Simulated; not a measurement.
Geometry optimisation: input, command and trajectory.

```yaml
crystal:
  lattice:
    - [-2.02581595, 2.02581595, 5.0096049417]
    - [2.02581595, -2.02581595, 5.0096049417]
    - [2.02581595, 2.02581595, -5.0096049417]
  atoms:
    - { symbol: "Y", position: [0.0, 0.0, 0.0] }
    - { symbol: Si, position: [0.3781616218, 0.3781616218, 0.0] }
    - { symbol: Si, position: [0.6218383782, 0.6218383782, 0.0] }
    - { symbol: Rh, position: [0.75, 0.25, 0.5] }
    - { symbol: Rh, position: [0.25, 0.75, 0.5] }
basis:
  ecutwfc: 420
kpoints:
  mp_grid: { grid: [12, 12, 12] }
hamiltonian:
  xc: pbesol
scf:
  occupations: { method: gaussian, width: 0.1 }
output:
  forces: true
  stress: true
  eigenvalues: true
relax:
  adjacent_minimum: "off"
  f_tol: 0.01
  max_steps: 30
  cell: { stress_tol: 0.1, fix: [volume] }
```

```bash
dft run input.yaml --threads 1 --pin off --max-ram 2560MiB --backend cpu --events-out ev --progress --plain --runs-dir out
```

These are results of DFT PBEsol, scalar-relativistic, plane waves, PAW, not measurements.

The volume is held at 1.03 times that of the relaxed cell.

Of 5 frames 4 are shown, positions in Å and forces in eV/Å; the SCF threshold varies from step to step. Steps run on the plane waves of an earlier cell, with a Pulay correction in the pressure. The basis is chosen afresh for the last frame, the zero of the energies, and at times for earlier ones too; energy and pressure can step there, also at an unchanged geometry. Where two frames share a geometry here, they differ by under 2 meV/atom and 0.3 GPa.

```xyz
5
Lattice="-2.0258 2.0258 5.0096 2.0258 -2.0258 5.0096 2.0258 2.0258 -5.0096" Properties=species:S:1:pos:R:3:forces:R:3 pbc="T T T" step=1 free_energy_over_end_meV_per_atom=0.48 pressure_GPa=-4.94
Y     0.0000    0.0000    0.0000    0.0000    0.0000    0.0000
Si    0.0000    0.0000    3.7889    0.0000    0.0000   -0.2125
Si    0.0000    0.0000    6.2303    0.0000    0.0000    0.2125
Rh    0.0000    2.0258    2.5048    0.0000    0.0000    0.0000
Rh    2.0258    0.0000    2.5048    0.0000    0.0000    0.0000
5
Lattice="-2.0267 2.0267 5.0051 2.0267 -2.0267 5.0051 2.0267 2.0267 -5.0051" Properties=species:S:1:pos:R:3:forces:R:3 pbc="T T T" step=2 free_energy_over_end_meV_per_atom=0.09 pressure_GPa=-4.73
Y     0.0000    0.0000    0.0000    0.0000    0.0000    0.0000
Si    0.0000    0.0000    3.7776    0.0000    0.0000   -0.0633
Si    0.0000    0.0000    6.2325    0.0000    0.0000    0.0633
Rh    0.0000    2.0267    2.5025    0.0000    0.0000    0.0000
Rh    2.0267    0.0000    2.5025    0.0000    0.0000    0.0000
5
Lattice="-2.0241 2.0241 5.0180 2.0241 -2.0241 5.0180 2.0241 2.0241 -5.0180" Properties=species:S:1:pos:R:3:forces:R:3 pbc="T T T" step=3 free_energy_over_end_meV_per_atom=0.01 pressure_GPa=-4.60
Y     0.0000    0.0000    0.0000    0.0000    0.0000    0.0000
Si    0.0000    0.0000    3.7839    0.0000    0.0000    0.0029
Si    0.0000    0.0000    6.2520    0.0000    0.0000   -0.0029
Rh    0.0000    2.0241    2.5090    0.0000    0.0000    0.0000
Rh    2.0241    0.0000    2.5090    0.0000    0.0000    0.0000
5
Lattice="-2.0248 2.0248 5.0146 2.0248 -2.0248 5.0146 2.0248 2.0248 -5.0146" Properties=species:S:1:pos:R:3:forces:R:3 pbc="T T T" step=5 free_energy_over_end_meV_per_atom=0.00 pressure_GPa=-4.61
Y     0.0000    0.0000    0.0000    0.0000    0.0000    0.0000
Si    0.0000    0.0000    3.7815    0.0000    0.0000    0.0004
Si    0.0000    0.0000    6.2476    0.0000    0.0000   -0.0004
Rh    0.0000    2.0248    2.5073    0.0000    0.0000    0.0000
Rh    2.0248    0.0000    2.5073    0.0000    0.0000    0.0000
```

Time: 2.3 min on 1 thread of Arm Neoverse V1, on a shared host, peak memory 0.6 GiB.